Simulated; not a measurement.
K2NaAlH6 (Fm-3m) under several functionals

Plane-wave DFT with scalar-relativistic PAW potentials. The same structure was relaxed (cell and atoms, symmetry kept) in separate runs at each level. Whether it is the stable form of this composition wasn't checked. No spin polarisation.

Q: How do the levels LDA, PBE, PBE+D3(BJ) compare?

A:
| level | cutoff (eV) | k mesh | V (Å³/atom) | a (Å) | gap (eV) |
| --- | --- | --- | --- | --- | --- |
| LDA | 420 | 6×6×6 | 12.120 | 7.856 | 2.24 |
| PBE+D3(BJ) | 420 | 6×6×6 | 12.670 | 7.973 | 2.54 |
| PBE | 420 | 6×6×6 | 13.403 | 8.124 | 2.35 |

The usual order of volumes, LDA < PBE, holds here (12.120, 13.403 Å³/atom). As a rule LDA overbinds; PBE's gradient term for exchange weakens bonds. Adding D3 to PBE changes the volume by -5.5 %; the term is attractive, so it pulls cells in. In ionic crystals its C6 for cations, set by coordination number and not by charge, is often too large, so it can pull in too far. Each gap belongs to its own cell, so it mixes the functional's effect with that of the volume; gaps are the least found on the k mesh or on a band path.

Cost: 3 runs of about 1 core-minutes in all, on Arm Neoverse V1 (shared hosts).